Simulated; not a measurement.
Na₂Au: a prediction, then the measurements

Method: DFT PBE, scalar-relativistic, plane waves, PAW.

Settings: cutoff 420 eV, Γ-centred mesh 8×8×8 on the computed 6-atom cell, Gaussian smearing of 0.10 eV; no spin polarisation.

Relaxed structure, symmetry kept:

```
Na Au
1.0
    -3.68135    3.68135    2.85247
     3.68135   -3.68135    2.85247
     3.68135    3.68135   -2.85247
Na Au
4 2
Direct
  0.17260 0.67260 0.84519
  0.67260 0.82740 0.50000
  0.82740 0.32740 0.15481
  0.32740 0.17260 0.50000
  0.75000 0.75000 0.00000
  0.25000 0.25000 0.00000
```

```
Space group                                                       : I4/mcm (No. 140)
Volume per atom                                                   : 173.9 bohr³
Formation energy from the elements' standard states (uncorrected) : -0.285 eV/atom
Kohn–Sham band gap                                                : none (metal)
Density of states at the Fermi level                              : 1.90 states/eV per cell
Löwdin character within 0.5 eV of the Fermi level                 : Na 3s 63 %, Au 6s 14 %, unprojected 18 %
Bader charges (e)                                                 : Na (4 in the cell) 0.66, Au (2 in the cell) -1.32
```

Spin-orbit coupling is left out, which matters for the bands of heavy elements.

**Experimental background.**

From “Na-Au intermetallic compounds formed under high pressure at room temperature”, 2011, arxiv:1107.1193, for a bulk crystal of Na2Au: lattice constant a 7.415 ± 0.005 Å; lattice constant c 5.522 ± 0.005 Å.

A measured lattice constant a of Na2Au is 7.415 Å (quoted in the paper above); the calculated 7.363 Å misses it by -0.7 %. A measured lattice constant c of Na2Au is 5.522 Å (quoted in the paper above); the calculated 5.705 Å misses it by +3.3 %. The calculation is for 0 K without zero-point motion.

Time and hardware: 3 timed runs behind this needed 2.2 to 50 s of wall time each, on one thread of AMD EPYC 9R45 (Zen 5), where recorded. Among them: PBE single point, 50 s. Launch command of the longest: `dft run input.yaml --threads 1 --pin off --max-ram 2560MiB --backend cpu --events-out ev --progress --plain --runs-dir out`. Some hosts were shared with other jobs. The program was a development build.
